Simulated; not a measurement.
Steps from a short run of molecular dynamics on a 2×2×2 supercell (16 atoms) of ZnS (F-43m), relaxed with r2SCAN; forces from r2SCAN in a plane-wave code, 2×2×2 mesh, Fermi-Dirac smearing of 0.020 eV, Langevin thermostat and barostat (NPT), set at 100 K. Spin polarisation is off, nuclei are classical, and the run is far too short for thermal averages.

Question: At 30 fs the positions in Å are
```
cell (Å): 0.000 5.397 5.397; 5.397 0.000 5.397; 5.397 5.397 0.000
Zn   1.337   1.319   1.287
S   -0.007  -0.045  -0.057
Zn   4.068   4.066   1.363
S    2.712   2.730  -0.028
Zn   4.039   1.364   4.071
S    2.722   0.007   2.725
Zn   6.770   4.032   4.050
S    5.410   2.706   2.697
Zn   1.339   4.030   4.040
S    0.037   2.717   2.678
Zn   4.086   6.737   4.075
S    2.666   5.354   2.682
Zn   4.029   4.003   6.721
S    2.662   2.667   5.396
Zn   6.698   6.754   6.787
S    5.374   5.396   5.442
```
What are the forces, and how far does the free energy (smearing included) lie above that of step 0, with the atoms on their sites?

Answer: 7.5 meV an atom; forces in eV/Å:
```
cell (Å), as above: 0.000 5.397 5.397; 5.397 0.000 5.397; 5.397 5.397 0.000
Zn   0.188   0.065   0.195
S    0.025   0.353   0.397
Zn  -0.141  -0.103  -0.085
S    0.077  -0.401   0.256
Zn   0.045  -0.019  -0.169
S   -0.254  -0.042  -0.415
Zn  -0.165   0.331  -0.008
S   -0.255   0.146   0.285
Zn   0.196  -0.080  -0.074
S   -0.335  -0.556  -0.126
Zn  -0.182   0.036  -0.333
S    0.390   0.455   0.213
Zn  -0.079   0.134   0.234
S    0.072   0.087   0.130
Zn   0.255  -0.223  -0.143
S    0.163  -0.181  -0.358
```

Question: At 42 fs the positions in Å are
```
cell (Å): 0.000 5.398 5.398; 5.398 0.000 5.398; 5.398 5.398 0.000
Zn   1.323   1.315   1.264
S   -0.016  -0.023  -0.038
Zn   4.070   4.057   1.366
S    2.740   2.714  -0.026
Zn   4.041   1.359   4.078
S    2.727  -0.009   2.729
Zn   6.763   4.032   4.055
S    5.408   2.726   2.718
Zn   1.329   4.014   4.040
S    0.026   2.687   2.670
Zn   4.094   6.737   4.078
S    2.682   5.351   2.713
Zn   4.021   3.978   6.716
S    2.676   2.655   5.390
Zn   6.692   6.743   6.799
S    5.384   5.390   5.445
```
What are the forces, and how far does the free energy (smearing included) lie above that of step 0, with the atoms on their sites?

Answer: 6.5 meV an atom; forces in eV/Å:
```
cell (Å), as above: 0.000 5.398 5.398; 5.398 0.000 5.398; 5.398 5.398 0.000
Zn   0.417   0.086   0.374
S    0.104  -0.024   0.153
Zn  -0.182  -0.022  -0.032
S   -0.155  -0.233   0.251
Zn   0.020  -0.042  -0.306
S   -0.255   0.042  -0.486
Zn   0.029   0.310   0.090
S   -0.186  -0.115   0.121
Zn   0.127  -0.013  -0.032
S   -0.183  -0.327  -0.058
Zn  -0.146  -0.069  -0.302
S    0.207   0.416   0.041
Zn  -0.006   0.274   0.272
S   -0.206   0.086   0.203
Zn   0.308  -0.156  -0.058
S    0.106  -0.213  -0.230
```

Question: At 48 fs the positions in Å are
```
cell (Å): 0.000 5.396 5.396; 5.396 0.000 5.396; 5.396 5.396 0.000
Zn   1.314   1.316   1.253
S   -0.021  -0.008  -0.030
Zn   4.067   4.049   1.363
S    2.751   2.700  -0.022
Zn   4.039   1.355   4.077
S    2.726  -0.015   2.723
Zn   6.756   4.032   4.057
S    5.405   2.735   2.723
Zn   1.323   4.006   4.042
S    0.023   2.666   2.666
Zn   4.094   6.734   4.075
S    2.691   5.359   2.731
Zn   4.015   3.968   6.715
S    2.678   2.642   5.380
Zn   6.694   6.736   6.803
S    5.389   5.382   5.443
```
What are the forces, and how far does the free energy (smearing included) lie above that of step 0, with the atoms on their sites?

Answer: 6.6 meV an atom; forces in eV/Å:
```
cell (Å), as above: 0.000 5.396 5.396; 5.396 0.000 5.396; 5.396 5.396 0.000
Zn   0.535   0.088   0.447
S    0.104  -0.247   0.024
Zn  -0.206   0.050   0.014
S   -0.257  -0.093   0.214
Zn   0.023  -0.065  -0.400
S   -0.239   0.044  -0.453
Zn   0.147   0.289   0.122
S   -0.148  -0.252   0.040
Zn   0.110   0.029  -0.050
S   -0.134  -0.130  -0.017
Zn  -0.093  -0.123  -0.235
S    0.096   0.263  -0.062
Zn   0.016   0.281   0.253
S   -0.299   0.171   0.287
Zn   0.278  -0.122  -0.032
S    0.068  -0.181  -0.152
```

Question: At 54 fs the positions in Å are
```
cell (Å): 0.000 5.395 5.395; 5.395 0.000 5.395; 5.395 5.395 0.000
Zn   1.305   1.316   1.246
S   -0.025   0.004  -0.021
Zn   4.063   4.040   1.361
S    2.757   2.685  -0.017
Zn   4.038   1.351   4.074
S    2.722  -0.019   2.708
Zn   6.748   4.031   4.057
S    5.402   2.743   2.732
Zn   1.318   4.000   4.042
S    0.017   2.644   2.667
Zn   4.095   6.731   4.070
S    2.700   5.371   2.747
Zn   4.010   3.963   6.715
S    2.675   2.626   5.370
Zn   6.699   6.730   6.808
S    5.397   5.370   5.441
```
What are the forces, and how far does the free energy (smearing included) lie above that of step 0, with the atoms on their sites?

Answer: 7.3 meV an atom; forces in eV/Å:
```
cell (Å), as above: 0.000 5.395 5.395; 5.395 0.000 5.395; 5.395 5.395 0.000
Zn   0.631   0.108   0.507
S    0.066  -0.457  -0.109
Zn  -0.214   0.113   0.056
S   -0.322   0.040   0.179
Zn   0.012  -0.095  -0.477
S   -0.208   0.042  -0.355
Zn   0.273   0.279   0.148
S   -0.139  -0.377  -0.067
Zn   0.091   0.056  -0.053
S   -0.075   0.081  -0.018
Zn  -0.038  -0.174  -0.122
S   -0.011   0.077  -0.166
Zn   0.022   0.232   0.202
S   -0.324   0.288   0.373
Zn   0.217  -0.099  -0.027
S    0.021  -0.114  -0.070
```

Question: At 60 fs the positions in Å are
```
cell (Å): 0.000 5.394 5.394; 5.394 0.000 5.394; 5.394 5.394 0.000
Zn   1.299   1.316   1.241
S   -0.026   0.013  -0.015
Zn   4.057   4.033   1.355
S    2.760   2.672  -0.010
Zn   4.039   1.348   4.068
S    2.717  -0.025   2.693
Zn   6.741   4.029   4.056
S    5.399   2.749   2.737
Zn   1.315   3.993   4.038
S    0.010   2.629   2.672
Zn   4.096   6.728   4.063
S    2.710   5.385   2.761
Zn   4.005   3.961   6.716
S    2.672   2.612   5.364
Zn   6.707   6.724   6.815
S    5.405   5.358   5.443
```
What are the forces, and how far does the free energy (smearing included) lie above that of step 0, with the atoms on their sites?

Answer: 8.6 meV an atom; forces in eV/Å:
```
cell (Å), as above: 0.000 5.394 5.394; 5.394 0.000 5.394; 5.394 5.394 0.000
Zn   0.681   0.128   0.564
S    0.013  -0.610  -0.211
Zn  -0.197   0.175   0.105
S   -0.360   0.139   0.120
Zn  -0.016  -0.118  -0.508
S   -0.191   0.066  -0.231
Zn   0.378   0.274   0.171
S   -0.140  -0.469  -0.163
Zn   0.105   0.092  -0.027
S    0.003   0.232  -0.080
Zn   0.012  -0.208   0.038
S   -0.124  -0.135  -0.262
Zn   0.037   0.172   0.142
S   -0.322   0.374   0.395
Zn   0.150  -0.074  -0.036
S   -0.030  -0.037  -0.019
```

The r2SCAN dynamics run behind this (16 atoms in its input) was stopped at its time limit after 7.6 min of wall time on 4 threads (processor not recorded). Launch command: `dft run input.yaml --threads 4 --pin off --max-ram 3686MiB --backend cpu --events-out ev --progress --plain --runs-dir out`. The program was a development build.
